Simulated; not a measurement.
GeF4 (started from an entry of an open crystallographic database), relaxed with r2SCAN+rVV10. It is cubic, I-43m (No. 217); conventional cell a = 5.270 Å, 14.63 Å³ an atom. Around Ge lie 4 F at 1.69 Å; around F lie 1 Ge at 1.69 Å.

The questions ask for values computed with a plane-wave code on this geometry. The values are computed, spin-unpolarised, and not measurements.

Given (8×8×8 mesh): r2SCAN gives an indirect gap of 6.37 eV, from H to Γ; the least direct gap is 6.74 eV at Γ.

(1) Estimate the gap with PBE on 8×8×8.

(2) Estimate the gap with DDH-PBE0 on 4×4×4.

(3) Estimate the gap with PBE0 on 4×4×4.

(4) What does r2SCAN0 give for the gap (4×4×4 mesh)?

(5) How strongly does the crystal screen a field with clamped ions (PBE)?

Results:

(1) PBE gives an indirect gap of 5.51 eV, from H to Γ; the least direct gap is 5.90 eV at Γ. The gap differs by -0.86 eV from r2SCAN's.

(2) DDH-PBE0 gives an indirect gap of 12.09 eV, from H to Γ; the least direct gap is 12.31 eV at Γ. The share of exact exchange is 0.504. The gap differs by +5.72 eV from r2SCAN's.

(3) The PBE0 gap is indirect, 8.72 eV (H to Γ), below the direct gap of 9.03 eV at Γ. The gap differs by +2.35 eV from r2SCAN's.

(4) The r2SCAN0 gap is indirect, 9.29 eV (H to Γ), below the direct gap of 9.59 eV at Γ. The gap differs by +2.92 eV from r2SCAN's.

(5) ε∞: 1.98 in all directions. Born charges, averaged over directions: Ge +3.16, F -0.79 e.

The runs are scalar-relativistic, without spin-orbit coupling.

The meshes of the hybrids are coarse, so their gaps aren't converged to the digits shown.

Cost: 8 timed runs behind this (inputs of 5 atoms) took 4.8 to 44 s of wall time each (median 18 s), on 2 threads of AMD EPYC 7R13 (Zen 3), plus one NVIDIA H100 GPU for 3 of the runs. For example: PBE band structure, 4.8 s on 2 threads; r2SCAN single point, 6.9 s on 2 threads; r2SCAN0 single point, 21 s on one NVIDIA H100 GPU, with 2 threads; r2SCAN+rVV10 relaxation, 44 s on 2 threads. Each time covers all that its run computed. The hosts were shared with other jobs. The program was a development build.
